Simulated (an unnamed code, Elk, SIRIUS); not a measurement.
Ir: 3 runs at one level of theory

```
Ir
1.0
     0.00000    1.91560    1.91560
     1.91560    0.00000    1.91560
     1.91560    1.91560    0.00000
Ir
1
Cartesian
  0.0000 0.0000 0.0000
```

Alike in all runs: task equation of state; functional PBEsol; k mesh 12 × 12 × 12; occupations fermi-dirac, width 0.05 eV; no spin polarisation; no spin-orbit coupling.

```tsv
program and potentials	plane-wave cutoff (eV)	notes	equilibrium volume (Å³/atom)	bulk modulus (GPa)
unnamed code, all-electron LAPW, scalar-relativistic	-	-	14.03	387.4
Elk, all-electron APW+lo, large basis	-	-	14.04	387.1
SIRIUS, all-electron FP-LAPW, apw+lo standard	-	-	14.03	386.8
```

The equilibrium volume spans 14.03 (SIRIUS, all-electron FP-LAPW, apw+lo standard) to 14.04 Å³/atom (Elk, all-electron APW+lo, large basis), with all-electron results at 14.03 to 14.04. The bulk modulus spans 386.8 (SIRIUS, all-electron FP-LAPW, apw+lo standard) to 387.4 GPa (unnamed code, all-electron LAPW, scalar-relativistic), with all-electron results at 386.8 to 387.4. For a metal such a mesh isn't converged, which the comparison doesn't need.

Differences between rows come from potentials, basis sets and numerical settings, since the functional is the same but for its coding. Runs on potential files found faulty are left out.

Wall times: PBEsol equation of state in the unnamed code, 1.7 min on one thread of Arm Neoverse N1. The times give a sense of scale. The hosts were shared, and the unnamed code was a development build.
